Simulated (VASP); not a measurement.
The system is LiBr.

```
CELL_PARAMETERS angstrom
4.13987 0.00000 0.00000
-2.06994 3.58523 0.00000
0.00000 0.00000 6.69329
ATOMIC_POSITIONS crystal
Li 0.66667 0.33333 0.87688
Li 0.33333 0.66667 0.37688
Br 0.66667 0.33333 0.49812
Br 0.33333 0.66667 0.99812
```

The cell comes from a database or a generator and needn't be the stable form of this composition.

| Quantity | Value |
| --- | --- |
| Program | VASP 6.6.1 |
| Task | relaxation of cell and atoms |
| Functional | PBE |
| Dispersion | D3(BJ) |
| Potentials or basis | VASP PAW PBE potentials, release 64 (Li_sv, Br) |
| Cutoff | 600 eV |
| k mesh | 6 × 6 × 4 |
| Occupations | gaussian, width 0.02 eV |
| Spin | no spin polarisation |

At the start: pressure -0.8 GPa; volume 24.84 Å³/atom.

Question: Where does the relaxation end?

Answer: Over 3 steps the energy falls by 2.6 meV/atom and the volume is 23.90 Å³/atom (-3.8 %); space group P6_3mc (No. 186, to 0.05 Å).

The path:
```
step  energy change (eV)  largest force (eV/Å)  pressure (GPa)  volume (Å³)
   1              0.0000                0.0046           -0.84        99.34
   2             -0.0076                0.0021           -0.45        97.49
   3             -0.0105                0.0010           -0.03        95.59
```

Final structure:
```
Li Br
1.0
     4.08931    0.00000    0.00000
    -2.04465    3.54145    0.00000
     0.00000    0.00000    6.60062
Li Br
2 2
Direct
  0.66667 0.33333 0.87681
  0.33333 0.66667 0.37681
  0.66667 0.33333 0.49819
  0.33333 0.66667 0.99819
```

Caveat: the cutoff is under 1.25 times the usual one of these potentials, so pressure, stress and relaxed cells hold a basis-set (Pulay) error.

Run time: the PBE+D3(BJ) cell relaxation behind this (4 atoms in its input) needed 78 s of wall time on one MPI rank of Intel Xeon Platinum 8488C (Sapphire Rapids). Launch command: `mpirun -np 1 vasp_std > vasp.out`. The host was shared with other jobs, which can slow a run.
